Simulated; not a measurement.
## SiO2: O vacancy

Theory: DFT PBE, scalar-relativistic, plane waves, PAW. Run with 420 eV cutoff, 2×2×2 k-mesh, Gaussian smearing of 0.01 eV, collinear spin in charge +1 alone.

Host crystal, relaxed:

```cif
data_structure
_symmetry_space_group_name_H-M 'P 1'
_symmetry_Int_Tables_number 1
_cell_length_a 5.0820
_cell_length_b 5.0820
_cell_length_c 8.4222
_cell_angle_alpha 90.669
_cell_angle_beta 90.669
_cell_angle_gamma 119.737
_cell_volume 188.82
loop_
_atom_site_label
_atom_site_type_symbol
_atom_site_fract_x
_atom_site_fract_y
_atom_site_fract_z
_atom_site_occupancy
Si1 Si 0.77502 0.37457 0.71186 1
Si2 Si 0.44127 0.71230 0.83731 1
Si3 Si 0.37457 0.77502 0.21186 1
Si4 Si 0.71230 0.44127 0.33731 1
O1 O 0.44563 0.79059 0.02439 1
O2 O 0.58827 0.67725 0.31064 1
O3 O 0.44824 0.10742 0.27713 1
O4 O 0.79059 0.44563 0.52439 1
O5 O 0.10742 0.44824 0.77713 1
O6 O 0.53702 0.01682 0.73637 1
O7 O 0.67725 0.58827 0.81064 1
O8 O 0.01682 0.53702 0.23637 1
```

Supercell of 36 atoms, rows in host cell vectors: -1 1 0; 2 1 0; -1 -1 -1. Atoms relax at the host's cell, keeping the symmetry that the supercell leaves at the site. The cell is small, so energies carry finite-size errors of tenths of an eV. The host's Kohn–Sham gap is 5.55 eV. Atoms are taken from and returned to the elements' standard states. Charged cells are corrected for image charges with the computed static dielectric tensor (mean 4.0) and aligned with the host's potential at far atoms (alignment terms reach 0.26 eV). No band-filling term is added, and the Fermi level counts from the host's valence band top.

Defect: O vacancy at (0.446, 0.791, 0.024) of the host cell.

**Question.** What is the formation energy of the neutral defect?

**Answer.** 5.03 eV.

**Question.** Does the neutral defect carry a moment, and how do its surroundings relax?

**Answer.** The neutral run had no spin polarisation, so a moment wasn't tested. The nearest neighbours before are 2 Si at 1.62 Å; after relaxation the atoms near the site are 1 Si at 1.25 Å, 1 Si at 1.28 Å, 1 O at 2.28 Å, 1 O at 2.29 Å, 1 O at 2.39 Å, 1 O at 2.41 Å, 1 O at 2.52 Å, 1 O at 2.57 Å; the largest move is 0.71 Å.

**Question.** Charges +1, 0 were computed. Which is stable where in the gap?

**Answer.** Among the charges computed the stable one is +1 at the valence band top, changing to 0 at 0.25 eV. Other sites of the defect weren't tried. Levels between neighbouring charges: (+1/0) 0.25 eV.

Cost: 5 of the runs behind this (inputs of 2 to 36 atoms) needed 1.4 s to 3.4 min of wall time each (median 39 s), on 1 to 4 threads (processor not recorded). Among them: PBE single point (36 atoms), 6 s on 4 threads; PBE relaxation (2 runs, 35 atoms), 90 s to 3.4 min each on 4 threads. The times give a sense of scale, and aren't a controlled comparison. The program was a development build.
